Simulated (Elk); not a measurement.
Magneto-optics of EuSn3 (Pm-3m)

```yaml
crystal:
  lattice:
    - [4.76441, 0.00000, 0.00000]
    - [0.00000, 4.76441, 0.00000]
    - [0.00000, 0.00000, 4.76441]
  atoms:
    - { symbol: Eu, position: [0.00000, 0.00000, 0.00000] }
    - { symbol: Sn, position: [0.00000, 0.50000, 0.50000] }
    - { symbol: Sn, position: [0.50000, 0.50000, 0.00000] }
    - { symbol: Sn, position: [0.50000, 0.00000, 0.50000] }
```

The source of the geometry is a structure from the Materials Project; atoms and cell stay fixed.

Functional, mesh and filling: PBE, 5×5×5 k mesh, Fermi–Dirac smearing of 0.05 eV. Elk is version 11.2.3 with local patches, all-electron APW+lo. Site moments are integrated in spheres about the atoms. Seed fields start moments on Eu1↑.

Spin–orbit coupling is on, with moments along z. The ground state is converged again, to looser thresholds, on a 8×8×8 mesh, where the moments are read and the optical conductivity of independent particles is summed with a Lorentzian width of 0.4 eV and a Drude term of the same width. θ + iε = −σxy/(σxx √(1 + 4πiσxx/ω)) for light along z, polarised along x, and the spin magnetisation along +z, which has the majority spins' angular momentum along −z.

Site moments (μB): Eu1 6.71, Sn2 -0.01, Sn3 -0.01, Sn4 -0.01. Cell moment 6.84 μB. Orbital moments in the spheres (μB, signed like the spin moments): Eu1 -0.206, Sn2 +0.001, Sn3 +0.002, Sn4 +0.001.

Task: Where is the Kerr rotation largest under 7 eV, and what does the spectrum look like?

Result: -0.14° at 5.2 eV.
```csv
ħω (eV),rotation θ (°),ellipticity ε (°),Re σxx (10¹⁵ s⁻¹),ω Im σxy (10³⁰ s⁻²)
0.40,-0.040,+0.022,12.32,+0.072
0.60,-0.044,+0.021,11.17,+0.100
0.80,-0.050,+0.024,10.14,+0.129
1.00,-0.059,+0.025,9.00,+0.161
1.20,-0.071,+0.023,8.03,+0.190
1.40,-0.085,+0.012,7.31,+0.218
1.60,-0.087,-0.012,6.72,+0.203
1.80,-0.070,-0.031,6.10,+0.137
2.00,-0.043,-0.029,5.46,+0.065
2.20,-0.030,-0.009,4.90,+0.051
2.39,-0.035,+0.011,4.50,+0.075
2.59,-0.050,+0.020,4.25,+0.106
2.79,-0.059,+0.020,4.06,+0.119
2.99,-0.075,+0.024,3.82,+0.144
3.19,-0.095,+0.008,3.57,+0.153
3.39,-0.087,-0.019,3.37,+0.111
3.59,-0.066,-0.017,3.25,+0.080
3.79,-0.068,-0.001,3.23,+0.094
3.99,-0.090,+0.002,3.25,+0.129
4.19,-0.104,-0.027,3.27,+0.133
4.39,-0.077,-0.055,3.30,+0.080
4.59,-0.037,-0.033,3.37,+0.037
4.79,-0.052,+0.017,3.43,+0.095
4.99,-0.111,+0.017,3.43,+0.199
5.19,-0.137,-0.034,3.33,+0.206
5.39,-0.117,-0.079,3.16,+0.120
5.59,-0.084,-0.093,2.93,+0.035
5.79,-0.064,-0.095,2.70,-0.013
5.99,-0.033,-0.100,2.48,-0.072
6.19,0.000,-0.069,2.30,-0.082
6.39,-0.013,-0.030,2.13,-0.020
6.59,-0.035,-0.030,1.98,+0.004
6.78,-0.032,-0.024,1.84,+0.005
6.98,-0.060,-0.010,1.71,+0.047
```

Elk makes no search for lower states. An unnamed-code run of the same cell ends with similar spin moments, but no second code checked the orbital moments or the optical spectrum, which moves with the basis, the empty states and the mesh. Without U a semilocal functional puts the f levels too near the Fermi level, which can change moments and the order of magnetic states; site and cell moments are spin moments. With open f shells a run can end in a state that isn't the lowest. Elk adds the coupling by second variation, which makes splittings of heavy p states low. These are results for the start and cell typed. The real compound can order otherwise, in a larger cell, or not at all, since semilocal functionals at zero temperature often overstate magnetism.

Timing: the Elk run behind this (4 atoms in its input) needed 9.3 min of wall time on 2 threads of Arm Neoverse V1. Launch command: `OMP_NUM_THREADS=2 elk`. The host was shared with other jobs, which can slow a run.
